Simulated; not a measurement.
Runs of the program on CaP2Rh2. It takes space group I4/mmm (No. 139, tetragonal). Conventional cell: a = 4.016 Å, b = 4.016 Å, c = 9.667 Å, α = 90.00°, β = 90.00°, γ = 90.00°. Rh (site symmetry -4m2) is surrounded by 4 P at 2.39 Å. Around Ca (site symmetry 4/mmm) lie 8 P at 3.05 Å and 8 Rh at 3.14 Å. Around P (site symmetry 4mm) lie 1 P at 2.23 Å and 4 Rh at 2.39 Å. The cell is a database's computed one.

```tsv
task	level	U	cell	hubbard projectors	double counting	points for each segment of the path	gap on the mesh (eV)	pressure (GPa)	largest force (eV/Å)
relaxation of cell and atoms	revPBE	-	relaxed	-	-	-	none	0.0	-
density of states	PBEsol+U	Rh d U = 2 eV	as given	ortho-atomic (the default)	fll (the default)	-	none	-3.6	(a)
density of states	PBEsol+U	Rh d U = 8 eV	as given	ortho-atomic (the default)	fll (the default)	-	none	-3.9	(b)
band structure	PBE	-	as given	-	-	14	none	2.5	(c)
density of states	PBEsol+U	Rh d U = 4 eV	as given	ortho-atomic (the default)	fll (the default)	-	none	-3.8	0.04
```

Alike in all rows: potentials or basis built-in PAW; no spin polarisation; k mesh 7 × 7 × 7; cutoff (eV) 420; smearing fermi-dirac 0.05 eV.

Problem. Fill in the values left out.

Solution. (a) 0.13; (b) 0.14; (c) 0.02.

Caveats: the PAW data sets come from PBE, with cores solved anew for the run's functional, which leaves a small shift of forces and pressure (some runs); U without spin polarisation on a metal has little footing (some runs); the U is typed as a test and isn't derived for this compound (some runs); the plane-wave basis is chosen anew once the cell has moved, so the energies of steps on either side of that aren't comparable (some runs).

A k mesh can miss the band edges, and the runs leave out spin-orbit coupling on Rh.

A gap of «none» marks a metal or a gap under the smearing width.

Time and hardware: 5 timed runs behind this (inputs of 5 atoms) took 9.8 to 22 s of wall time each (median 11 s), on 2 threads of Arm Neoverse V2. For example: PBE band structure, 9.8 s; revPBE cell relaxation, 22 s. Launch command: `dft run input.yaml --threads 2 --pin off --max-ram 5632MiB --backend cpu --events-out ev --progress --plain --runs-dir out`. This isn't a like-for-like benchmark. The hosts were shared with other jobs. The program was a development build.
